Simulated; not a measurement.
# SnP: a relaxation

Wanted: a converged relaxation for SnP, and a check of what comes out. The structure is shown as the input types it.

Program: an electronic-structure code. Level of theory: DFT, LDA, PAW with the program's default frozen-core files, scalar-relativistic; relaxation of cell and atoms. These are calculated values, not measurements.

**1. The starting structure**

The structure is cubic, space group Fm-3m (No. 225). The conventional cell has a = 5.559 Å, b = 5.559 Å, c = 5.559 Å, α = 90.00°, β = 90.00°, γ = 90.00°. Sn (site symmetry m-3m) has 6 P at 2.78 Å as nearest neighbours. Around P (site symmetry m-3m) lie 6 Sn at 2.78 Å.

As a file:

```
Sn P
1.0
     0.00000    2.77934    2.77934
     2.77934    0.00000    2.77934
     2.77934    2.77934    0.00000
Sn P
1 1
Direct
  0.50000 0.50000 0.50000
  0.00000 0.00000 0.00000
```

**2. Input and run**

input.yaml reads:

```yaml
crystal:
  lattice:
    - [0.0, 2.7793363473, 2.7793363473]
    - [2.7793363473, 0.0, 2.7793363473]
    - [2.7793363473, 2.7793363473, 0.0]
  atoms:
    - { symbol: Sn, position: [0.5, 0.5, 0.5] }
    - { symbol: P, position: [0.0, 0.0, 0.0] }
kpoints:
  mp_grid: { grid: [12, 12, 12] }
scf:
  occupations: { method: fermi_dirac, width: 0.08 }
  convergence: { dr2_threshold: -1.0e-06 }
  max_iter: 80
hamiltonian:
  xc: lda
  pseudopotentials: { kind: paw }
relax:
  f_tol: 0.002
  max_steps: 80
  cell: {}
output:
  forces: true
  stress: true
```

Started as:

```bash
dft run input.yaml --threads 1 --pin off --max-ram 3072MiB --backend cpu --events-out ev --progress --plain --runs-dir out
```

**Question.** How will this run end, and is anything wrong with its input?

The program refused the input before any cycle. The line that matters: «invalid value for `scf.convergence.dr2_threshold`: must be finite and > 0; got -0.000001 eV»

In the input, scf.convergence.dr2_threshold is -1.0e-06. The number typed is not permitted for that setting.

What to do: delete scf.convergence.dr2_threshold (the default then holds).
